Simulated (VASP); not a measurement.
# ZnGeP2 (I-42d) in VASP: notebook, part 2 of 2

VASP 6.6.1.

## (3) Relaxation of cell and atoms, PBEsol

This run uses another cell than the first one, of 19.71 Å³/atom, 0.983 times its volume.

INCAR reads:

```
PREC = Accurate ; ENCUT = 600
EDIFF = 1E-7 ; ISMEAR = 0
SIGMA = 0.03 ; LREAL = False
LASPH = True ; NELM = 80
ALGO = Normal ; ISIF = 3
LWAVE = False ; LCHARG = False
GGA = PS ; IBRION = 2
NSW = 90 ; EDIFFG = -0.005
KPAR = 2
```

KPOINTS reads:

```
regular mesh
0
Gamma
  8 8 8
```

POSCAR reads:

```
ZnGeP2                                  
1.0
   -2.7135106774      2.7135106774      5.3548289180
    2.7135106774     -2.7135106774      5.3548289180
    2.7135106774      2.7135106774     -5.3548289180
  Zn              Ge              P             
     2     2     4
Direct
     0.0000000000000000    0.0000000000000000    0.0000000000000000
     0.7500000000000000    0.2500000000000000    0.5000000000000000
     0.5000000000000000    0.5000000000000000    0.0000000000000000
     0.2500000000000000    0.7500000000000000    0.5000000000000000
     0.3750000000000000    0.3772038256327627    0.5022038256327628
     0.6227961743672372    0.1250000000000000    0.9977961743672372
     0.8750000000000000    0.8727961743672372    0.4977961743672373
     0.1272038256327628    0.6250000000000000    0.0022038256327628
```

Potentials or basis: VASP PAW PBE potentials, release 64 (Zn, Ge_d, P).

The run is started by

```console
cat potpaw_PBE.64/Zn/POTCAR potpaw_PBE.64/Ge_d/POTCAR potpaw_PBE.64/P/POTCAR > POTCAR
mpirun -np 2 vasp_std > vasp.out
```

OUTCAR:

```text
PREC = Accurate
   ENCUT = 600
   EDIFF = 1E-7
   ISMEAR = 0
   LREAL = False
   LASPH = True
   NELM = 80
   ISIF = 3
   GGA = PS
   IBRION = 2
   NSW = 90
   EDIFFG = -0.005

 ion  position               nearest neighbor table
   1  0.000  0.000  0.000-   7 2.35   8 2.35   5 2.35   6 2.35
   2  0.750  0.250  0.500-   6 2.35   5 2.35   8 2.35   7 2.35
   3  0.500  0.500  0.000-   5 2.33   6 2.33   7 2.33   8 2.33
   4  0.250  0.750  0.500-   5 2.33   6 2.33   7 2.33   8 2.33
   5  0.375  0.377  0.502-   3 2.33   4 2.33   2 2.35   1 2.35
   6  0.623  0.125  0.998-   3 2.33   4 2.33   2 2.35   1 2.35
   7  0.875  0.873  0.498-   3 2.33   4 2.33   1 2.35   2 2.35
   8  0.127  0.625  0.002-   3 2.33   4 2.33   1 2.35   2 2.35

  LATTYP: Found a body centered tetragonal cell.
 ALAT       =     5.4270213548
 C/A-ratio  =     1.9733951897

  Lattice vectors:

 A1 = (  -2.7135106774,   2.7135106774,   5.3548289180)
 A2 = (   2.7135106774,  -2.7135106774,   5.3548289180)
 A3 = (   2.7135106774,   2.7135106774,  -5.3548289180)

Analysis of symmetry for initial positions (statically):
=====================================================================
 Subroutine PRICEL returns:
 Original cell was already a primitive cell.

 Routine SETGRP: Setting up the symmetry group for a
 body centered tetragonal supercell.

 Subroutine GETGRP returns: Found  8 space group operations
 (whereof  4 operations were pure point group operations)
 out of a pool of 16 trial point group operations.

The static configuration has the point symmetry S_4 .
 The point group associated with its full space group is D_2d.

Analysis of symmetry for dynamics (positions and initial velocities):
=====================================================================
 Subroutine PRICEL returns:
 Original cell was already a primitive cell.

 Routine SETGRP: Setting up the symmetry group for a
 body centered tetragonal supercell.

 Subroutine GETGRP returns: Found  8 space group operations
 (whereof  4 operations were pure point group operations)
 out of a pool of 16 trial point group operations.

The dynamic configuration has the point symmetry S_4 .
 The point group associated with its full space group is D_2d.

 Subroutine INISYM returns: Found  8 space group operations
 (whereof  4 operations are pure point group operations),
 and found     1 'primitive' translations

----------------------------------------------------------------------------------------

                                     Primitive cell

  volume of cell :     157.7134

  direct lattice vectors                    reciprocal lattice vectors
    -2.713510677  2.713510677  5.354828918     0.000000000  0.184263141  0.093373665
     2.713510677 -2.713510677  5.354828918     0.184263141  0.000000000  0.093373665
     2.713510677  2.713510677 -5.354828918     0.184263141  0.184263141  0.000000000

  length of vectors
     6.587903546  6.587903546  6.587903546     0.206570923  0.206570923  0.260587433

[... 53 lines left out ...]
  0.500000 -0.000000  0.000000      4.000000
  0.125000  0.125000  0.000000      8.000000
[... 16 lines left out ...]
  0.250000  0.125000  0.125000     16.000000
  0.375000  0.125000  0.125000      8.000000
 [... further k-points ...]
   k-points           NKPTS =     59   k-points in BZ     NKDIM =     59   number of bands    NBANDS=     43
   number of dos      NEDOS =    301   number of ions     NIONS =      8
   total plane-waves  NPLWV = 157464
   dimension x,y,z NGX =    54 NGY =   54 NGZ =   54
   dimension x,y,z NGXF=   108 NGYF=  108 NGZF=  108
   ions per type =               2   2   4
   NGX,Y,Z   is equivalent  to a cutoff of  13.63, 13.63, 13.63 a.u.
   NGXF,Y,Z  is equivalent  to a cutoff of  27.25, 27.25, 27.25 a.u.
 SYSTEM =  unknown system
   PREC   = accura    normal or accurate (medium, high low for compatibility)
   ISTART =      0    job   : 0-new  1-cont  2-samecut
   ICHARG =      2    charge: 1-file 2-atom 10-const
   ISPIN  =      1    spin polarized calculation?
   LNONCOLLINEAR =      F non collinear calculations
   LSORBIT =      F    spin-orbit coupling
   LASPH  =      T    aspherical Exc in radial PAW
   ENCUT  =  600.0 eV  44.10 Ry    6.64 a.u.  13.16 13.16 13.16*2*pi/ulx,y,z
   NELM   =     80;   NELMIN=  2; NELMDL= -5     # of ELM steps
   EDIFF  = 0.1E-06   stopping-criterion for ELM
   LREAL  =      F    real-space projection
   EDIFFG = -.5E-02   stopping-criterion for IOM
   NSW    =     90    number of steps for IOM
   IBRION =      2    ionic relax: 0-MD 1-quasi-New 2-CG
   NFREE  =      1    steps in history (QN), initial steepest desc. (CG)
   ISIF   =      3    stress and relaxation
   ISYM   =      2    0-nonsym 1-usesym 2-fastsym
   POTIM  = 0.5000    time-step for ionic-motion
   TEBEG  =    0.0;   TEEND  =   0.0 temperature during run
   PSTRESS=    0.0 pullay stress
   NELECT =      72.0000    total number of electrons
   NUPDOWN=      -1.0000    fix difference up-down
   EMIN   =  10.00;   EMAX   =-10.00  energy-range for DOS
   EFERMI =   0.00;   METHOD = LEGACY
   ISMEAR =     0;   SIGMA  =   0.03  broadening in eV -4-tet -1-fermi 0-gaus
   EFERMI_NEDOS =   21; number of points for ismear=-14 and -15
   IALGO  =     38    algorithm
   IMIX   =      4    mixing-type and parameters
     AMIX     =   0.40;   BMIX     =  1.00
     AMIX_MAG =   1.60;   BMIX_MAG =  1.00
  volume/ion in A,a.u.               =      19.71       133.04
  Fermi-wavevector in a.u.,A,eV,Ry     =   1.260558  2.382109 21.619740  1.589006
  Thomas-Fermi vector in A             =   2.394061
   LORBIT       =      0    0 simple, 1 ext, 2 COOP (PROOUT), +10 PAW based schemes
   GGA     = PS    functional components
   LHFCALC =     F    Hartree Fock is set to
   AEXX    =    0.0000 exact exchange contribution
   IVDW    =     0    specifies the selected vdW correction
   LEPSILON=     F    determine dielectric tensor
   LRPA    =     F    only Hartree local field effects (RPA)
 conjugate gradient relaxation of ions
 non-spin polarized calculation
 Gauss-broadening in eV      SIGMA  =   0.03
  energy-cutoff  :      600.00
  volume of cell :      157.71
 maximum number of plane-waves:      5292
 NGX is ok and might be reduce to    54
   NGX = 27   NGY = 27   NGZ = 27

 number of electron      72.0000023 magnetization

 Free energy of the ion-electron system (eV)
  ---------------------------------------------------
  ext. energy  EPLUGINS =         0.00000000
  ---------------------------------------------------
  free energy    TOTEN  =       -37.75952153 eV

  energy without entropy =      -37.75952153  energy(sigma->0) =      -37.75952153

 E-fermi :   4.5955     XC(G=0): -10.0977

 val. band max:        4.3981943395   @ k =   0.0000   0.0000   0.0000
 cond. band min:       5.5335145476   @ k =   0.5000   0.5000   0.5000
 fundamental gap:      1.1353202081
 Fermi energy:         4.5954861101

 k-point     1 :       0.0000    0.0000    0.0000
  band No.  band energies     occupation
      1     -20.4129      2.00000
      2     -20.4115      2.00000
      3     -20.4115      2.00000
      4     -20.4065      2.00000
      5     -20.4005      2.00000
      6     -20.4005      2.00000
[... 1093 lines left out ...]
     42       8.4086      0.00000
     43       8.4563      0.00000

 [... further k-points ...]

------------------------ aborting loop because EDIFF is reached ----------------------------------------

  FORCE on cell =-STRESS in cart. coord.  units (eV):
  Direction    XX          YY          ZZ          XY          YZ          ZX
  --------------------------------------------------------------------------------------
  -------------------------------------------------------------------------------------
  Total       -0.0179563     -0.0179563     -0.0127739      0.0000000     -0.0000000      0.0000000
  in kB       -0.1824143     -0.1824143     -0.1297678      0.0000000     -0.0000000      0.0000000
  external PRESSURE =      -0.1648655 kB  Pullay stress =       0.0000000 kB

 VOLUME and BASIS-vectors are now :
 -----------------------------------------------------------------------------
  energy-cutoff  :      600.00
  volume of cell :      157.71
      direct lattice vectors                 reciprocal lattice vectors
    -2.713510677  2.713510677  5.354828918     0.000000000  0.184263141  0.093373665
     2.713510677 -2.713510677  5.354828918     0.184263141  0.000000000  0.093373665
     2.713510677  2.713510677 -5.354828918     0.184263141  0.184263141  0.000000000

 POSITION                                       TOTAL-FORCE (eV/Angst)
 -----------------------------------------------------------------------------------
      0.00000      0.00000      0.00000        -0.000000      0.000000      0.000000
      0.00000      2.71351      2.67741        -0.000000      0.000000     -0.000000
      0.00000      0.00000      5.35483        -0.000000      0.000000     -0.000000
      2.71351      0.00000      2.67741        -0.000000      0.000000     -0.000000
      1.36872      1.35676      1.33871        -0.003273      0.000000     -0.000000
      1.35676      4.05831     -1.33871        -0.000000      0.003273      0.000000
      1.34480      1.35676      6.69354         0.003273      0.000000      0.000000
      1.35676     -1.34480      4.01612        -0.000000     -0.003273     -0.000000
 -----------------------------------------------------------------------------------
    total drift:                                0.000013      0.000013      0.000011

  FREE ENERGIE OF THE ION-ELECTRON SYSTEM (eV)
  ---------------------------------------------------
  free  energy   TOTEN  =       -37.7595215305 eV

  energy  without entropy=      -37.7595215305  energy(sigma->0) =      -37.75952153

 reached required accuracy - stopping structural energy minimisation
```

Run time: 5.4 min. Hardware: 2 MPI ranks of Intel Xeon Platinum 8375C at 2.90GHz (Ice Lake), shared host; peak memory 0.68 GiB.

Results:

* Free energy: -37.7595 eV
* Pressure after relaxing: 0.0 GPa
* Largest force after relaxing: 0.003 eV/Å
* Band gap on the k mesh: 1.14 eV, indirect (least direct gap 1.25 eV)

Forces in eV/Å, atoms in the order of the input:
```
Zn   0.000  0.000  0.000
Zn   0.000  0.000  0.000
Ge   0.000  0.000  0.000
Ge   0.000  0.000  0.000
P   -0.003  0.000  0.000
P    0.000  0.003  0.000
P    0.003  0.000  0.000
P    0.000 -0.003  0.000
```

Final structure:
```yaml
crystal:
  lattice:
    - [-2.71351, 2.71351, 5.35483]
    - [2.71351, -2.71351, 5.35483]
    - [2.71351, 2.71351, -5.35483]
  atoms:
    - { symbol: Zn, position: [0.00000, 0.00000, 0.00000] }
    - { symbol: Zn, position: [0.75000, 0.25000, 0.50000] }
    - { symbol: Ge, position: [0.50000, 0.50000, 0.00000] }
    - { symbol: Ge, position: [0.25000, 0.75000, 0.50000] }
    - { symbol: P, position: [0.37500, 0.37720, 0.50220] }
    - { symbol: P, position: [0.62280, 0.12500, 0.99780] }
    - { symbol: P, position: [0.87500, 0.87280, 0.49780] }
    - { symbol: P, position: [0.12720, 0.62500, 0.00220] }
```

Caveat: the relaxation stopped at its first step, so nothing moved; the PAW data sets were made with another functional, which shifts forces and pressure a little.
